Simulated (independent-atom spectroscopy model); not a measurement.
Electron backscattering and penetration of RbLiO

Material: RbLiO, density 3.507 g/cm³ (from a cell in the Crystallography Open Database). Monte Carlo simulation with 6000 electron tracks, free-atom Dirac elastic cross sections and the Joy-Luo stopping power; no straggling, secondaries or channelling.

Input settings:

```yaml
task: "sem"
elements: ["Rb", "Li", "O"]
counts: [1, 1, 1]
density: 3.507   # g/cm^3
beam_energy: [10, 15, 20]   # keV
tilt: 45   # deg
```

Beam tilt 45° from the normal.

```tsv
beam (keV)	backscatter coefficient	mean exit energy / beam energy	depth holding 99 % of tracks (nm)	median deposition depth (nm)	radius holding 90 % of exits (nm)
10	0.39	0.72	800	220	490
15	0.41	0.73	1500	440	960
20	0.40	0.73	2500	710	1600
```

Run: 1.4 s of CPU time on 1 thread of Intel(R) Xeon(R) Processor @ 2.60GHz (shared host), peak memory 0.87 GiB.
